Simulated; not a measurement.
## SnIr: pressure against volume, fitted

```yaml
crystal:
  lattice:
    - [3.98000, 0.00000, 0.00000]
    - [-1.99000, 3.44678, 0.00000]
    - [0.00000, 0.00000, 5.63000]
  atoms:
    - { symbol: Sn, position: [0.33333, 0.66667, 0.25000] }
    - { symbol: Sn, position: [0.66667, 0.33333, 0.75000] }
    - { symbol: Ir, position: [0.00000, 0.00000, 0.00000] }
    - { symbol: Ir, position: [0.00000, 0.00000, 0.50000] }
```

Atoms are numbered in the order listed.

The conventional cell has a = 3.980 Å, b = 3.980 Å, c = 5.630 Å, α = 90.00°, β = 90.00°, γ = 120.00°. Around Sn (atom 1) lie 6 Ir at 2.69 Å. Ir (atom 3) is surrounded by 6 Sn at 2.69 Å and 2 Ir at 2.81 Å.

The cell is COD entry 1538816, as deposited and not checked against the literature; nothing was relaxed. It differs from other determinations.

Spin–orbit coupling is left out, though it moves levels of the heavy atoms by tenths of an eV or more.

Level of theory: DFT, PBEsol, all-electron LAPW, scalar-relativistic.

The runs use a Γ-centred 11×11×7 k mesh, Fermi–Dirac smearing of 0.05 eV, basis error target 1 meV/atom, no spin polarisation.

The cell is scaled evenly. Fractional coordinates are held (clamped ions).

```
V (Å³/atom)  P (GPa)
     18.150    11.07
     18.922     2.44
     19.115     0.59
     19.308    -1.16
     19.501    -2.80
     19.695    -4.35
     20.081    -7.18
     20.467    -9.68
```

Task: Fit a third-order Birch–Murnaghan curve to the pressures.

Result: P = (3B0/2)(y^(7/2) − y^(5/2))[1 + (3/4)(B0′ − 4)(y − 1)] with y = (V0/V)^(2/3) fits within 0.01 GPa for V0 = 19.179 Å³/atom, B0 = 175.0 GPa and B0′ = 4.97.

Task: Predict the pressure at the withheld volume, 18.536 Å³/atom.

Result: There y = 1.0230, so the fit gives 6.50 GPa; the run gave 6.50 GPa.

Timing: 9 timed runs behind this (inputs of 4 atoms) needed 57 s to 4.3 min of wall time each (median 2.2 min), on one thread of Arm Neoverse V2 or Intel Xeon 6975P-C (Granite Rapids). Launch command: `dft run input.yaml --threads 1 --pin off --max-ram 4096MiB --backend cpu --events-out ev --progress --plain --runs-dir out`. The hosts were shared, and the program was a development build.
